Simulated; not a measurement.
NaVS2:

```
V S Na
1.0
     1.79930    1.03883    6.46105
    -1.79930    1.03883    6.46105
     0.00000   -2.07765    6.46105
V S Na
1 2 1
Direct
  0.00000 0.00000 0.00000
  0.73562 0.73562 0.73562
  0.26438 0.26438 0.26438
  0.50000 0.50000 0.50000
```

The cell comes from a database or a generator and needn't be the stable form of this composition.

Base run:

* Program: an electronic-structure code
* Functional: r2SCAN
* Potentials or basis: built-in PAW
* Cutoff: 500 eV (not typed: the program's choice for these potentials)
* k mesh: 9 × 9 × 9
* Occupations: fermi-dirac, width 0.05 eV
* Spin: collinear spin, ferromagnetic start
* Starting moments: [2.0, 0.0, 0.0, 0.0] μB
* Hubbard terms: V d U = 5 eV

Its results: band gap on the k mesh 2.26 eV, indirect (least direct gap 2.36 eV); pressure 4.3 GPa; net moment 2.00 μB per cell; site moments V +1.92; S -0.07; Na -0.00 μB; largest force 0.349 eV/Å.

Q: The run is repeated on the same cell with these changes: hubbard terms from V d U = 5 eV to V d U = 8 eV. What comes out?

A: Band gap on the k mesh none (metal or under the smearing width); pressure 11.1 GPa; net moment 2.30 μB per cell; site moments V +2.47; S -0.24; Na -0.00 μB; largest force 1.536 eV/Å.

Caveats: the magnetic or orbital state may not be the lowest; the PAW data sets come from PBE, with cores solved anew for the run's functional, which leaves a small shift of forces and pressure; forces of over 1 eV/Å show positions far from the minimum, so gaps and moduli don't describe the material at rest (some runs).

A k mesh can miss the band edges.

Time and hardware: of two timed runs behind this (r2SCAN+U band structure; inputs of 4 atoms), the shorter took 2.9 min of wall time and the longer 4.1 min, on 2 threads of Arm Neoverse V2. Launch command: `dft run input.yaml --threads 2 --pin off --max-ram 5632MiB --backend cpu --events-out ev --progress --plain --runs-dir out`. The hosts were shared, so the times are rough. The program was a development build.
